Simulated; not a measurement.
## YS: enthalpy under pressure, worked through

All numbers below come from DFT PBEsol, scalar-relativistic, plane waves, PAW. Settings: 420 eV cutoff, 14×14×14 k-mesh, Gaussian smearing of 0.10 eV, no spin polarisation.

Starting point, cell and atoms relaxed:

```
Y S
1.0
     0.00000    2.73018    2.73018
     2.73018    0.00000    2.73018
     2.73018    2.73018    0.00000
Y S
1 1
Direct
  0.50000 0.50000 0.50000
  0.00000 0.00000 0.00000
```

Cell and atoms were relaxed at each target pressure within the start's symmetry (Fm-3m), at zero temperature; other phases can be more stable under pressure. H = E + PV with P the target; E is the free energy at the smearing used, whose derivative the pressure is, per atom and counted from zero pressure. The mesh named is that at zero pressure; some other pressures ran on another.

A cell with an odd number of electrons and no spin polarisation is a metal by construction and may be lower with spin.

| P (GPa) | V (Å³/atom) | E − E0 (meV) | H − H0 (meV) |
| --- | --- | --- | --- |
| 0 | 20.350 | 0.0 | 0.0 |
| 1 | 20.144 | 0.6 | 126.4 |
| 4 | 19.615 | 8.9 | 498.7 |
| 12 | 18.508 | 63.2 | 1449.4 |
| 25 | 17.195 | 211.6 | 2894.6 |
| 50 | 15.518 | 593.9 | 5436.7 |
| 90 | 13.844 | 1306.0 | 9082.7 |

Q: Thermodynamics gives dH/dP = V along a relaxed path. Integrate V over P by the trapezoid rule and compare with the computed enthalpies.

A: With 1 eV/Å³ = 160.22 GPa, each step adds the mean volume times ΔP / 160.22:
```csv
P (GPa),∫V dP (meV),H − H0 (meV),difference (meV)
1,126.4,126.4,0.0
4,498.6,498.7,-0.1
12,1450.4,1449.4,1.0
25,2898.8,2894.6,4.2
50,5451.1,5436.7,14.3
90,9116.3,9082.7,33.6
```

V(P) curves upward, so the trapezoid rule runs high; integrating a smooth curve through the same points (P as a polynomial of degree 4 in ln V) puts that excess at about 31.5 meV at 90 GPa, against the 33.6 meV found. What is left comes from the shape of V(P) between points this far apart, and from the mesh, the smearing and the stress tolerance.

Q: At 90 GPa, how much of the enthalpy change is stored energy and how much is the PV term?

A: E rises by 1306 meV/atom and PV is 90 × 13.844 / 160.22 = 7777 meV/atom, so PV makes 86 % of ΔH. So between rival structures at high pressure a small difference in volume can outweigh the difference in energy: 1 % of this volume is worth 77.8 meV/atom at this pressure.

Q: What bulk modulus do the lowest pressures give?

A: From the pressures that the runs reached, -0.99 GPa (20.543 Å³) and 1.04 GPa (20.144 Å³), B = −ΔP/Δln V = 2.03 / 0.0196 = 103 GPa, a mean over that range.

Cost: 8 of the runs behind this (inputs of 2 atoms) needed 6.7 to 16 s of wall time each (median 8.8 s), on 1 to 2 threads of Arm Neoverse V1 or Arm Neoverse V2. Of these: PBEsol cell relaxation, 6.7 s on 2 threads. Launch command of the longest: `dft run input.yaml --threads 1 --pin off --max-ram 2560MiB --backend cpu --events-out ev --progress --plain --runs-dir out`. The hosts were shared with other jobs. The program was a development build.
